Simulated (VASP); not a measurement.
The system is CaCo2As2.

```
As Co Ca
1.0
    -2.00436    2.00436    5.04701
     2.00436   -2.00436    5.04701
     2.00436    2.00436   -5.04701
As Co Ca
2 2 1
Direct
  0.63652 0.63652 0.00000
  0.36348 0.36348 0.00000
  0.25000 0.75000 0.50000
  0.75000 0.25000 0.50000
  0.00000 0.00000 0.00000
```

The cell is a database's computed one.

```yaml
Program: VASP 6.6.1
Task: relaxation of cell and atoms
Functional: PBE
Potentials_or_basis: VASP PAW PBE potentials, release 64 (As, Co, Ca_pv)
Cutoff: 600 eV
k_mesh: 7 × 7 × 7
Occupations: fermi-dirac, width 0.05 eV
Spin: collinear spin, ferromagnetic start
Starting_moments: "[0.0, 0.0, 2.0, 2.0, 0.0] μB"
```

At the start: pressure 2.6 GPa; volume 16.22 Å³/atom.

Problem. Where does the relaxation end?

Solution. Over 6 steps the energy falls by 4.2 meV/atom and the volume is 16.53 Å³/atom (+1.9 %); space group I4/mmm (No. 139, to 0.05 Å); moment 1.33 μB per cell.

The path:
```csv
step,energy change (eV),largest force (eV/Å),pressure (GPa),volume (Å³)
1,0.0000,0.3962,2.64,81.10
2,-0.0072,0.1946,-2.14,84.28
3,-0.0183,0.0549,-0.15,82.86
4,-0.0197,0.0259,-0.09,82.77
5,-0.0207,0.0264,0.02,82.62
6,-0.0208,0.0099,0.04,82.65
```

Final structure:
```xyz
5
Lattice="-2.0076 2.0076 5.1268 2.0076 -2.0076 5.1268 2.0076 2.0076 -5.1268" Properties=species:S:1:pos:R:3 pbc="T T T"
As    0.0000    0.0000    6.5090
As    2.0076    2.0076   -1.3822
Co    2.0076    0.0000    2.5634
Co    0.0000    2.0076    2.5634
Ca    0.0000    0.0000    0.0000
```

Cost: the PBE cell relaxation behind this (5 atoms in its input) took 30 min on one MPI rank of Intel Xeon Platinum 8488C (Sapphire Rapids). Launch command: `mpirun -np 1 vasp_std > vasp.out`. The host was shared with other jobs.
